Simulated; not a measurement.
Fe3Ge:

```xyz
4
Lattice="0.0000 2.8756 2.8756 2.8756 0.0000 2.8756 2.8756 2.8756 0.0000" Properties=species:S:1:pos:R:3 pbc="T T T"
Ge    0.0000    0.0000    0.0000
Fe    4.3134    4.3134    4.3134
Fe    1.4378    1.4378    1.4378
Fe    2.8756    2.8756    2.8756
```

The cell comes from a database or a generator and needn't be the stable form of this composition.

Program: an electronic-structure code. Alike in all runs: task band structure; potentials or basis all-electron LAPW, scalar-relativistic; spin collinear, ferromagnetic start; cell as given; k mesh 8 × 8 × 8; cutoff (eV) 282; smearing fermi-dirac 0.05 eV; basis error allowed 0.002 eV/atom.

Q: Order these runs on this cell by their pressure, lowest first.
A. level PBEsol
B. level LDA
C. level r2SCAN

A: B (-19.2 GPa), A (-10.9 GPa), C (-0.5 GPa).

Timing: 3 timed runs behind this (inputs of 4 atoms) took 22 to 34 s of wall time each, on 4 threads of Arm Neoverse V2. The hosts were shared, so the times are rough. The program was a development build.
